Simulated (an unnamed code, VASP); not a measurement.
## One calculation of HCl, two programs

```
H Cl
1.0
    -2.08635    2.90246    2.17649
     2.03040   -2.87293    2.08265
     2.06807    2.85941   -2.13740
H Cl
1 1
Cartesian
  -0.0169 0.0166 2.9427
  -0.0764 0.0326 4.1615
```

Change from the starting cell: all atoms moved at random, cell strained at random.

Alike in both runs: task single point; functional PBEsol; k mesh 8 × 8 × 8; occupations gaussian, width 0.02 eV; no spin polarisation.

```csv
,VASP,unnamed code
version,VASP 6.6.1,unnamed code
potentials or method,"VASP PAW PBE potentials, release 64 (H, Cl)","scalar-relativistic, plane waves, PAW"
plane-wave cutoff (eV),520,420
valence electrons in the cell,8,8
```

The unnamed code gave:

* gap on the k mesh at the Fermi level (eV): 5.38
* least direct gap on the mesh (eV): 5.38
* pressure (GPa): 3.4
* largest component of the traceless stress (GPa): 7.07
* rms of the force components (eV/Å): 1.518

**Question.** What did VASP give for the same quantities?

**Answer.** gap on the k mesh at the Fermi level (eV): 5.41; least direct gap on the mesh (eV): 5.41; pressure (GPa): 3.1; largest component of the traceless stress (GPa): 6.64; rms of the force components (eV/Å): 1.425.

Atom by atom the forces differ by 0.093 eV/Å (rms over components). The functional is the same, so the differences come from potentials, cutoffs and numerics.

Caveats: the PAW data sets were made with another functional, which shifts forces and pressure a little (VASP). A k mesh can miss the band edges.

Time and hardware:

- unnamed code: 22 s of wall time on 1 thread (processor not recorded), started by `dft run input.yaml --threads 1 --pin off --max-ram 1331MiB --backend cpu --events-out ev --progress --plain --runs-dir out`.

Each run was timed once on a shared host, so it is rough. A run may also have computed things that aren't shown. The unnamed code was a development build.
